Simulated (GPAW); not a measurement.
Crystal: TiO.

```
Ti O
1.0
     3.03100    0.00000    0.00000
    -1.51550    2.62492    0.00000
     0.00000    0.00000    3.23770
Ti O
1 1
Cartesian
  1.5155 0.8750 0.0000
  0.0000 0.0000 1.6188
```

- Program: GPAW 26.7.0
- Task: relaxation of cell and atoms
- Functional: PBEsol
- Dispersion: D3(BJ)+ATM
- Potentials or basis: PAW data sets generated in the run's folder for this functional
- Cutoff: 800 eV
- Basis: pw
- k mesh: 9 × 9 × 7
- Occupations: fermi-dirac, width 0.05 eV
- Spin: no spin polarisation

At the start: pressure -43.3 GPa; volume 12.88 Å³/atom.

Task: Where does the relaxation end?

Result: Over 7 steps the energy falls by 690.2 meV/atom and the volume is 9.27 Å³/atom (-28.0 %); space group P-6m2 (No. 187, to 0.05 Å).

Step by step:
```
step  energy change (eV)  largest force (eV/Å)  pressure (GPa)  volume (Å³)
   1              0.0000                0.0000          -43.34        25.76
   2             -0.5014                0.0000          -39.72        23.91
   3             -1.3671                0.0000           -6.91        19.02
   4             -1.3763                0.0000            3.56        18.30
   5             -1.3792                0.0000            0.33        18.51
   6             -1.3797                0.0000            0.09        18.53
   7             -1.3804                0.0000           -0.10        18.55
```

Final structure:
```
Ti O
1.0
     2.77302    0.00000    0.00000
    -1.38651    2.40151    0.00000
     0.00000    0.00000    2.78522
Ti O
1 1
Direct
  0.66667 0.33333 0.00000
  0.00000 0.00000 0.50000
```

Caveat: the real-space grid changes only in steps as the cell moves; the volume moved by over 15 % at a fixed basis, so the end points are rough; pairwise dispersion overbinds metals, which lowers pressure and volume.

Timing: the GPAW run behind this (2 atoms in its input) took 87 s (wall time) on one thread of Arm Neoverse V2. The host was shared, so the time is rough.
